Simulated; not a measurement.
**SrAuSi3 (SrSi3Au-type): a single-point run**

Wanted: a converged single-point run for SrAuSi3 (SrSi3Au-type), and a check of what comes out. The structure is shown as the input types it.

Computed with an electronic-structure code (DFT PBE, scalar-relativistic, plane waves, PAW, unless a step's input says otherwise).

### 1 The starting structure

The structure is tetragonal, space group I4mm (No. 107). The conventional cell has a = 4.434 Å, b = 4.434 Å, c = 10.029 Å, α = 90.00°, β = 90.00°, γ = 90.00°. Au (site symmetry 4mm) has 5 Si at 2.53 to 2.54 Å in its first shell of neighbours. Si (site symmetry 4mm) has 1 Au at 2.53 Å and 4 Si at 2.54 Å and 4 Sr at 3.36 Å in its first shell of neighbours. Around Si (site symmetry 2mm) lie 6 Si at 2.54 to 3.13 Å and 2 Au at 2.54 Å and 4 Sr at 3.29 to 3.40 Å. Around Sr (site symmetry 4mm) lie 13 Si at 3.29 to 3.82 Å and 5 Au at 3.41 to 3.68 Å.

Structure file:

```
CELL_PARAMETERS angstrom
-2.21676 2.21676 5.01448
2.21676 -2.21676 5.01448
2.21676 2.21676 -5.01448
ATOMIC_POSITIONS crystal
Au 0.63193 0.63193 0.00000
Si 0.37958 0.37958 0.00000
Si 0.25611 0.75611 0.50000
Si 0.75611 0.25611 0.50000
Sr 0.99877 0.99877 0.00000
```

### 2 Input and run

Input file input.yaml:

```yaml
crystal:
  lattice:
    - [-2.2167585492, 2.2167585492, 5.0144809745]
    - [2.2167585492, -2.2167585492, 5.0144809745]
    - [2.2167585492, 2.2167585492, -5.0144809745]
  atoms:
    - { symbol: Au, position: [0.631928631, 0.631928631, 0.0] }
    - { symbol: Si, position: [0.3795831917, 0.3795831917, 0.0] }
    - { symbol: Si, position: [0.256108991, 0.756108991, 0.5] }
    - { symbol: Si, position: [0.756108991, 0.256108991, 0.5] }
    - { symbol: Sr, position: [0.9987712053, 0.9987712053, 0.0] }
basis:
  ecutwfc: 420
  ecutrho_ratio: 4
kpoints:
  mp_grid: { grid: [10, 10, 10] }
hamiltonian:
  xc: pbe
scf:
  occupations: { method: gaussian, width: 0.05 }
  max_iter: 75
output:
  forces: true
  stress: true
total_charge: 6
```

The run is started by

```
$ dft run input.yaml --threads 4 --pin off --max-ram 7168MiB --backend cpu --events-out ev --progress --plain --runs-dir out
```

**Question.** How will this run end, and is anything wrong with its input?

This run ends as converged. It gives a pressure of 39 GPa, which is large; a structure far from rest gives such values too, whatever the setting.

The suspect setting: total_charge is 6. The typed charge changes the electron count, so this is no longer the system that was meant.

The test: delete total_charge (the default then holds).

Of two timed runs behind this (inputs of 5 atoms), the shorter took 8.9 s of wall time and the longer 48 s, on 4 threads of Arm Neoverse V2. Among them: PBE single point, 48 s. The hosts were shared with other jobs. The program was a development build.
